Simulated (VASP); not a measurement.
The system is TiNi.

```
Ti Ni
1.0
     2.88370    0.00000    0.00000
     0.00000    4.10620    0.00000
    -0.64457    0.00000    4.62268
Ti Ni
2 2
Direct
  0.41130 0.75000 0.71840
  0.58870 0.25000 0.28160
  0.96130 0.25000 0.82520
  0.03870 0.75000 0.17480
```

```yaml
Program: VASP 6.6.1
Task: relaxation of cell and atoms
Functional: PBE
Potentials_or_basis: VASP PAW PBE potentials, release 64 (Ti_sv, Ni)
Cutoff: 520 eV
k_mesh: 12 × 9 × 8
Occupations: gaussian, width 0.1 eV
Spin: collinear spin, ferromagnetic start
Starting_moments: "[1.0, 1.0, 1.0, 1.0] μB"
```

At the start: pressure 0.6 GPa; volume 13.68 Å³/atom.

**Question.** Where does the relaxation end?

**Answer.** Over 26 steps the energy falls by 5.1 meV/atom and the volume is 13.82 Å³/atom (+1.0 %); space group P2_1/m (No. 11, to 0.05 Å); moment 0.00 μB per cell.

The path:
```csv
step,energy change (eV),largest force (eV/Å),pressure (GPa),volume (Å³)
1,0.0000,0.1174,0.63,54.74
2,-0.0051,0.0865,-0.56,55.16
3,-0.0056,0.0906,-1.00,55.33
4,-0.0089,0.0802,-0.41,55.13
5,-0.0098,0.1079,0.17,54.96
6,-0.0111,0.0885,0.31,54.99
7,-0.0135,0.0552,0.22,55.09
8,-0.0113,0.1616,0.28,55.28
9,-0.0139,0.0652,0.18,55.14
10,-0.0153,0.0559,-0.32,55.35
11,-0.0156,0.0490,-0.78,55.52
12,-0.0164,0.0481,-0.63,55.46
13,-0.0177,0.0469,-0.20,55.31
14,-0.0169,0.1098,0.72,55.00
15,-0.0179,0.0657,0.15,55.21
16,-0.0183,0.0620,0.15,55.22
17,-0.0192,0.0504,0.09,55.28
18,-0.0199,0.0374,-0.25,55.38
19,-0.0201,0.0123,0.40,55.17
20,-0.0202,0.0166,0.18,55.24
21,-0.0203,0.0108,0.10,55.30
22,-0.0203,0.0116,-0.06,55.30
23,-0.0203,0.0056,0.10,55.24
24,-0.0203,0.0069,0.25,55.26
25,-0.0203,0.0094,0.11,55.28
26,-0.0203,0.0100,0.07,55.29
```

Final structure:
```
Ti Ni
1.0
     2.94656    0.00000   -0.10703
     0.00000    4.02110    0.00000
    -0.82711    0.00000    4.69634
Ti Ni
2 2
Direct
  0.38848 0.75000 0.71635
  0.61152 0.25000 0.28365
  0.93665 0.25000 0.82880
  0.06335 0.75000 0.17120
```

Run time: the PBE cell relaxation behind this (4 atoms in its input) took 62 min on one MPI rank of Intel Xeon 6975P-C (Granite Rapids). Command: `mpirun -np 1 vasp_std > vasp.out`. The host was shared with other jobs, which can slow a run.
